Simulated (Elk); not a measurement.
**Core holes on Au in TiAu**

```xyz
4
Lattice="0.0000 3.2540 3.2540 3.2540 0.0000 3.2540 3.2540 3.2540 0.0000" Properties=species:S:1:pos:R:3 pbc="T T T"
Ti    1.6270    1.6270    1.6270
Ti    4.8810    4.8810    4.8810
Au    0.0000    0.0000    0.0000
Au    3.2540    3.2540    3.2540
```

The cell is entry 1510312 of the Crystallography Open Database, unrelaxed.

Computed with Elk 11.2.3 (with local patches); functional PBE, scalar-relativistic. Settings: a Γ-centred 7×7×7 k mesh, Fermi–Dirac smearing of 0.082 eV, R·Kmax = 7, lmax = 8, sphere radii Ti 2.33, Au 2.72 bohr, no spin polarisation. Methods: all-electron APW+lo with Dirac cores.

Spin–orbit coupling is left out of the bands (the Dirac cores keep it), which matters for the heavy atoms. Elk's basis wasn't converged run by run.

Part or all of an electron is taken from a core state of atom 3 (Au) and put into the lowest empty bands, so the cell stays neutral. The hole repeats at 4.6 Å and is shared by both spins, which makes its energy higher than that of a spin-polarised hole, most of all for deep s shells.

```
         hole  ground-state level below the Fermi level (eV)  ΔE per electron (eV)  level below the new Fermi level (eV)  valence charge drawn into the sphere (e)
0.50 in 2p3/2                                       11796.50              11853.18                              11911.69                                         ?
1.00 in 2p3/2                                       11796.50              11910.98                              12027.77                                         ?
```

**Question.** Fill in "valence charge drawn into the sphere (e)" for the row "0.50 in 2p3/2".

**Answer.** 0.444.

**Question.** What belongs in the row "1.00 in 2p3/2", column "valence charge drawn into the sphere (e)"?

**Answer.** 0.851.

**Question.** Which two entries should agree by Slater's transition-state argument, and do they?

**Answer.** The level at half a hole and the energy of the whole hole: 11911.69 against 11910.98 eV, a difference of 0.72 eV. The whole hole costs 114.5 eV more than the depth of the ground-state level.

Timing: 3 timed runs behind this (inputs of 4 atoms) needed 29 to 31 s of wall time each, on one thread of Arm Neoverse V1. Launch command: `OMP_NUM_THREADS=1 elk`. The hosts were shared with other jobs, which can slow a run.
